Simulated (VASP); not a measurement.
# TlBr: molecular dynamics with a thermostat

TlBr, Pm-3m (no. 221), 8 atoms in the cell. PBE, molecular dynamics; PAW potentials Tl, Br (PBE set).

Ensemble: Nose-Hoover chain; Target temperature (K): 600.

## Input

INCAR:
```
  GGA = PE
  PREC = Normal
  ENCUT = 220
  EDIFF = 1E-6
  NELMIN = 4
  NELM = 60
  ALGO = Normal
  LREAL = Auto
  LASPH = T
  ISMEAR = 0
  SIGMA = 0.05
  ISYM = 0
  LWAVE = F
  LCHARG = F
  IBRION = 0
  NSW = 60
  POTIM = 3.0
  TEBEG = 600
  ISIF = 2
  RANDOM_SEED = 667476 0 0
  MDALGO = 4
  NHC_NCHAINS = 3
  NHC_PERIOD = 30
  KPAR = 2
```

KPOINTS:
```
k-points
0
Gamma
  3 3 1
```

POSCAR:
```
TlBr
1.0
    3.9800000000      0.0000000000      0.0000000000
    0.0000000000      3.9800000000      0.0000000000
    0.0000000000      0.0000000000     15.9200000000
Tl Br
4 4
Direct
    0.0000000000      0.0000000000      0.0000000000
    0.0000000000      0.0000000000      0.2500000000
    0.0000000000      0.0000000000      0.5000000000
    0.0000000000      0.0000000000      0.7500000000
    0.5000000000      0.5000000000      0.1250000000
    0.5000000000      0.5000000000      0.3750000000
    0.5000000000      0.5000000000      0.6250000000
    0.5000000000      0.5000000000      0.8750000000
```

Commands:
```
cat potpaw_PBE.64/Tl/POTCAR potpaw_PBE.64/Br/POTCAR > POTCAR
mpirun -np 2 vasp_std > vasp.out
```

## Result

- Mean temperature (K): 534
- Standard error of the mean temperature (K): 33.7
- Relative fluctuation of the kinetic energy: 0.137
- Canonical value of that fluctuation: 0.309
- Rise of the mean potential energy above the start (meV/atom): 19.6
- Electronic steps per ionic step after the first: 4.1

Course of the run:

| Time (fs) | Temperature (K) | Potential energy less the first (meV/atom) |
|---|---|---|
| 3 | 600 | 0.0 |
| 18 | 592 | 0.9 |
| 30 | 574 | 3.0 |
| 45 | 540 | 7.1 |
| 57 | 508 | 11.1 |
| 72 | 471 | 16.3 |
| 84 | 448 | 20.1 |
| 99 | 438 | 23.9 |
| 111 | 447 | 25.9 |
| 126 | 483 | 27.6 |
| 138 | 529 | 28.8 |
| 153 | 598 | 31.6 |
| 165 | 646 | 35.9 |
| 180 | 676 | 44.3 |

REPORT:
```
MDALGO =   4
           NHC_NCHAINS =   3
            NHC_PERIOD =    30
            NHC_NRESPA =    1
                NHC_NS =  1
               SCALING =       0
                 CNEXP =     9.000   14.000
           RANDOM_SEED =            667476                0                0

   original number of atomic DOF:         21
   number of independent constraints:      0
   number of active DOF:                  21

========================================
         MD step No.       1
========================================

  Atomic velocities initialized by STEP_tb

  >Nose-Hoover_chains
                       xs       vs(fs^-1)
   nhc_s>  -0.74277210E-12  -0.99025965E-12
   nhc_s>  -0.13889371E-03  -0.18519805E-03
   nhc_s>  -0.13888889E-03  -0.18515946E-03

  >Energies
                    E_tot             E_pot             E_kin               EPS                ES
   e_b>   -0.21685690E+02   -0.22228586E+02    0.54289530E+00    0.14361312E-04   -0.14362560E-04

  >Temperature
               T_sim     T_inst
   tmprt>    600.000    600.000

           RANDOM_SEED =            667476               48                0

[... steps left out ...]

========================================
         MD step No.      60
========================================

  >Nose-Hoover_chains
                       xs       vs(fs^-1)
   nhc_s>  -0.42526807E+00  -0.47908654E-02
   nhc_s>  -0.11743079E+01   0.12127574E-01
   nhc_s>  -0.77828860E+00  -0.60225853E-02

  >Energies
                    E_tot             E_pot             E_kin               EPS                ES
   e_b>   -0.21685269E+02   -0.21873892E+02    0.61200698E+00    0.13932589E+00   -0.56270973E+00

  >Temperature
               T_sim     T_inst
   tmprt>    600.000    676.381

           RANDOM_SEED =            667476               48                0
```

OSZICAR:
```
N       E                     dE             d eps       ncg     rms          rms(c)
DAV:   1     0.250205838958E+03    0.25021E+03   -0.80357E+03   250   0.628E+02
DAV:   2     0.122061391925E+02   -0.23800E+03   -0.23302E+03   347   0.170E+02
DAV:   3    -0.221140810698E+02   -0.34320E+02   -0.34142E+02   293   0.788E+01
DAV:   4    -0.232777730923E+02   -0.11637E+01   -0.11599E+01   340   0.161E+01
DAV:   5    -0.233101828062E+02   -0.32410E-01   -0.32404E-01   340   0.240E+00    0.513E+00
DAV:   6    -0.223144263244E+02    0.99576E+00   -0.19194E+00   307   0.558E+00    0.269E+00
DAV:   7    -0.222209737879E+02    0.93453E-01   -0.11696E+00   331   0.373E+00    0.140E+00
DAV:   8    -0.222307396790E+02   -0.97659E-02   -0.15158E-01   308   0.175E+00    0.262E-01
DAV:   9    -0.222280615955E+02    0.26781E-02   -0.10034E-02   305   0.462E-01    0.111E-01
DAV:  10    -0.222287801502E+02   -0.71855E-03   -0.54313E-03   340   0.267E-01    0.811E-02
DAV:  11    -0.222285733941E+02    0.20676E-03   -0.11851E-03   297   0.143E-01    0.167E-02
DAV:  12    -0.222285859829E+02   -0.12589E-04   -0.84803E-05   308   0.360E-02    0.887E-03
[... left out ...]
     58 T=   670. E= -.21675878E+02 F= -.21904332E+02 E0= -.21904332E+02  EK= 0.61525E+00 SP= -.53E+00 SK= 0.14E+00
     59 T=   674. E= -.21676171E+02 F= -.21889617E+02 E0= -.21889617E+02  EK= 0.61887E+00 SP= -.55E+00 SK= 0.14E+00
[... last step whole ...]
       N       E                     dE             d eps       ncg     rms          rms(c)
DAV:   1    -0.218738897639E+02    0.15728E-01   -0.58974E-03   329   0.118E+00    0.342E-03
DAV:   2    -0.218738924047E+02   -0.26408E-05   -0.28610E-05   276   0.235E-02    0.360E-03
DAV:   3    -0.218738923961E+02    0.85597E-08   -0.69561E-07   262   0.429E-03    0.222E-03
DAV:   4    -0.218738923613E+02    0.34866E-07   -0.13617E-07   166   0.195E-03
     60 T=   676. E= -.21676514E+02 F= -.21873892E+02 E0= -.21873892E+02  EK= 0.62076E+00 SP= -.56E+00 SK= 0.14E+00
```

Limits: 180 fs of 8 atoms are too short for converged averages; the cell is only 4.0 Å across, so each atom moves in step with near copies of itself.

VASP 6.6.1 took 180 s on 2 cores (AMD EPYC 7R13 (Zen 3)), a shared host.
